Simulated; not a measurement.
## AlGaN2 under changes of volume

One of the cells (10.917 Å³/atom); the others are scaled copies at fixed shape and fractional positions:

```xyz
4
Lattice="3.1453 0.0000 0.0000 -1.5726 2.7239 0.0000 0.0000 0.0000 5.0969" Properties=species:S:1:pos:R:3 pbc="T T T"
Ga    1.5726    0.9080    2.5340
Al    0.0000    0.0000    5.0931
N     0.0000    0.0000    3.2017
N     1.5726    0.9080    0.5699
```

The cell comes from a database or a generator and needn't be the stable form of this composition.

```yaml
Program: an electronic-structure code
Functional: PBE
Potentials_or_basis: built-in PAW
Cutoff: "420 eV (not typed: the program's choice for these potentials)"
k_mesh: 10 × 10 × 5
Occupations: fermi-dirac, width 0.05 eV
Spin: no spin polarisation
```

```tsv
volume (Å³/atom)	energy over the lowest point (meV/atom)	pressure (GPa)	gap on the mesh (eV)	largest force (eV/Å)
10.262	?	?	?	?
10.480	29.84	14.1	3.17	0.062
10.698	13.93	9.3	3.02	0.044
10.917	4.15	5.0	2.88	0.027
11.135	0.00	1.2	2.73	0.019
11.353	0.83	-2.4	2.59	0.025
11.572	6.25	-5.5	2.46	0.038
```

Question: What does the run at 10.262 Å³/atom give?

Answer: Energy over the lowest point 52.57 meV/atom; pressure 19.4 GPa; gap on the mesh 3.33 eV; largest force 0.081 eV/Å.

Worked out: A Birch-Murnaghan fit of order 3 (a polynomial in V^(-2/3)) to the other rows has its minimum at 11.20 Å³/atom with B0 = V·E''(V) = 183 GPa and B' = 4.3 at fixed shape and positions, which overstates the stiffness. It gives 52.58 meV/atom at 10.262 Å³/atom, against the run's 52.57, and -dE/dV = 19.4 GPa, against 19.4. A straight line through the other rows of the gap, of slope -7.19 eV per unit of ln V (its deformation potential), extrapolates to 3.32 eV, against the run's 3.33.

Energies are extrapolated to zero smearing.

Caveats: odd divisions of the mesh miss points on the zone boundary, where band edges often lie, so the gap on the mesh can be too wide.

Spin-orbit coupling on Ga is left out.

Time and hardware: 7 timed runs behind this (PBE single point; inputs of 4 atoms) took 2.9 to 4.4 s of wall time each (median 3.5 s), on 2 threads of Intel Xeon at 2.7 GHz. Launch command: `dft run input.yaml --threads 2 --pin off --max-ram 5120MiB --backend cpu --events-out ev --progress --plain --runs-dir out`. The hosts were shared with other jobs. The program was a development build.
